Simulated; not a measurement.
## Property card for Zr$_{2}$O

Theory: DFT PBEsol, scalar-relativistic, plane waves, PAW.

Cutoff 420 eV; k points 6×6×4 on the computed 18-atom cell (Γ-centred); Gaussian smearing, width 0.10 eV; no spin polarisation.

The structure is relaxed at this level of theory with its symmetry kept. Whether it is the stable form of this composition wasn't checked.

```xyz
18
Lattice="5.5966 0.0000 0.0000 -2.7983 4.8468 0.0000 0.0000 0.0000 10.3447" Properties=species:S:1:pos:R:3 pbc="T T T"
Zr    0.9635    1.5716    9.0172
Zr    0.9327    1.6171    3.8762
Zr   -0.9315    4.8459    6.4685
Zr    1.8428    0.0486    1.3275
Zr    0.9315    4.8459    3.8762
Zr    3.7538    0.0486    9.0172
Zr    1.8641    3.2305    6.4685
Zr    1.9190    3.2266    1.3275
Zr   -0.9327    1.6171    6.4685
Zr    4.6331    1.5716    1.3275
Zr    3.6775    3.2266    9.0172
Zr   -1.8641    3.2305    3.8762
O     2.7983    1.6156    7.6781
O     2.7983    1.6156    2.6666
O     2.7983    1.6156    0.0000
O     0.0000    3.2312    5.1723
O     0.0000    0.0000    5.1723
O     0.0000    0.0000    0.0000
```

```
Space group                                                       : P312 (No. 149)
Volume per atom                                                   : 15.59 Å³
Formation energy from the elements' standard states (uncorrected) : -1.900 eV/atom
Kohn–Sham band gap                                                : none (metal)
Density of states at the Fermi level                              : 7.40 states/eV per cell
Löwdin character within 0.5 eV of the Fermi level                 : Zr 4d 86 %
Bulk modulus                                                      : 166 GPa
Its pressure derivative                                           : 4.1
```

Cost: 9 runs of about 44 core-minutes in all, on Oxide Virtual Turin-like Processor (Zen 5) (shared hosts).